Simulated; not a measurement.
Relaxed bulk InHg, space group R-3m (No. 166):

```
In Hg
1.0
     1.81420    1.04743    4.32232
    -1.81420    1.04743    4.32232
     0.00000   -2.09486    4.32232
In Hg
1 1
Direct
  0.50000 0.50000 0.50000
  0.00000 0.00000 0.00000
```

Miller indices refer to the conventional cell of R-3m (No. 166), a = 3.628 Å, b = 3.628 Å, c = 12.967 Å, α = 90.00°, β = 90.00°, γ = 120.00°.

Consider the (001) slab of 6 planes, 10.8 Å thick with 15 Å of vacuum as cut; outer planes Hg (top) and In (bottom), all atoms relaxed.

Method: DFT PBEsol, scalar-relativistic, plane waves, PAW. Settings: cutoff 420 eV, Γ-centred mesh 12×12×1 on the computed 6-atom cell, Gaussian smearing of 0.10 eV; no spin polarisation. The cell repeats along c with a dipole correction in the vacuum.

Q: Give the surface energy (mean of both faces).

A: 0.58 J/m².

Q: Give the work function.

A: 4.37 eV (top), 3.93 eV (bottom).

Q: Give the dipole of the slab along +c, per cell.

A: -0.0277 e·Å.

Q: The top two planes lie 2.161 Å apart in the bulk. How does relaxation change this?

A: The spacing becomes 2.343 Å (+8.4 %).

Slabs this thin can still miss converged surface energies by a few hundredths of a J/m² and work functions by about a tenth of an eV.

Spin-orbit coupling is left out, which matters for the bands of heavy elements.

γ = (E_slab − N·E_bulk)/2A = 0.828 eV / (2 × 11.40 Å²) = 36.3 meV/Å² = 0.58 J/m², with N = 6 atoms. The cut crosses 3 bonds a cell (neighbours within 10 % of the shortest distances), so each costs 0.28 eV on this count. The faces differ by 0.44 eV because the slab carries a dipole: a dipole layer of p per area A shifts the vacuum level by e·p/(ε0·A) = 180.95 V·Å × 0.0277 e·Å / 11.40 Å² = 0.44 eV.

The Hg face holds its electrons more tightly than the In face, with work functions of 4.37 and 3.93 eV, the same order as in the two elemental metals. The sign of the dipole fits this: electrons are displaced towards the Hg side, as expected from mercury's higher electronegativity. Charge transfer between the planes and the different electron spill-out at the two faces both enter this dipole, and its total value cannot separate them.

The outward shift of the top Hg plane, +8.4 %, runs against the contraction common at metal surfaces. A plausible reason is mercury's relativistically stabilised, filled 6s shell: having lost its In neighbours on one side, Hg probably moves back towards its weakly bonding atomic configuration instead of strengthening the bonds that remain. The modest surface energy of 0.58 J/m² fits soft sp-metal bonding, but as a mean over two chemically different faces it does not show which termination costs less.

Wall times, where recorded: PBEsol single point (2 runs, 2 to 6 atoms), 5.8 to 17 s each; PBEsol cell relaxation (2 atoms), 35 s; PBEsol relaxation (6 atoms), 57 s. They ran on 2 threads of Arm Neoverse V2. Launch command: `dft run input.yaml --threads 2 --pin off --max-ram 5632MiB --backend cpu --events-out ev --progress --plain --runs-dir out`. Each time covers all that its run computed. The hosts were shared, and the program was a development build.
